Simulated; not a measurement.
Relax this structure to zero stress and force, keeping its symmetry:

Space group P4_2/mnm (No. 136). a = 4.992 Å, b = 4.992 Å, c = 2.710 Å, α = 90.00°, β = 90.00°, γ = 90.00°
```tsv
atom	site	symmetry	x	y	z
W	2b	m.mm	0.5000	0.5000	0.0000
O	4g	m.2m	0.7193	0.7193	0.5000
```

Method: DFT PBE, scalar-relativistic, plane waves, PAW.

Cutoff 420 eV; k points 14×8×14 on the computed 6-atom cell (Γ-centred); Gaussian smearing, width 0.10 eV; no spin polarisation.

What does it relax to?

The volume decreases by 0.02 Å³/atom to 11.24 Å³/atom, and the energy falls by 0.2 meV/atom. Final structure:
```cif
data_structure
_symmetry_space_group_name_H-M 'P 1'
_symmetry_Int_Tables_number 1
_cell_length_a 2.6999
_cell_length_b 4.9967
_cell_length_c 5.6796
_cell_angle_alpha 90.000
_cell_angle_beta 118.384
_cell_angle_gamma 90.000
_cell_volume 67.41
loop_
_atom_site_label
_atom_site_type_symbol
_atom_site_fract_x
_atom_site_fract_y
_atom_site_fract_z
_atom_site_occupancy
W1 W 0.00000 0.50000 0.00000 1
W2 W 0.00000 0.00000 0.50000 1
O1 O 0.71951 0.71955 0.21951 1
O2 O 0.28049 0.21955 0.28049 1
O3 O 0.28049 0.28045 0.78049 1
O4 O 0.71951 0.78045 0.71951 1
```

Course of the relaxation (steps run on the plane waves of an earlier cell, and the basis is chosen afresh near the end, so energy and pressure can step there; trial steps that raised the energy were taken back; energies are free energies):

| step | E − E_final (meV/atom) | largest force component (eV/Å) | P (GPa) | V (Å³/atom) |
| --- | --- | --- | --- | --- |
| 1 | 0.2 | 0.005 | -0.40 | 11.25 |
| 2 | 0.0 | 0.015 | 0.22 | 11.22 |
| 3 | -0.1 | 0.004 | -0.01 | 11.24 |
| 4 | 0.0 | 0.004 | -0.02 | 11.24 |
| 5 | 0.0 | 0.000 | 0.00 | 11.24 |
| 6 | 0.0 | 0.000 | 0.00 | 11.24 |

Spin–orbit coupling is left out, which can shift energies with elements as heavy as these. Spin polarisation was left out, and a magnetic state may lie lower.

A run of the PBE cell relaxation behind this (6 atoms in its input) took 4 min (wall time) on one thread of Intel Xeon Platinum 8488C (Sapphire Rapids), with a peak memory of 1 GiB. Launch command: `dft run input.yaml --threads 1 --pin off --max-ram 2560MiB --backend cpu --events-out ev --progress --plain --runs-dir out`. The host was shared with other jobs. The program was a development build.
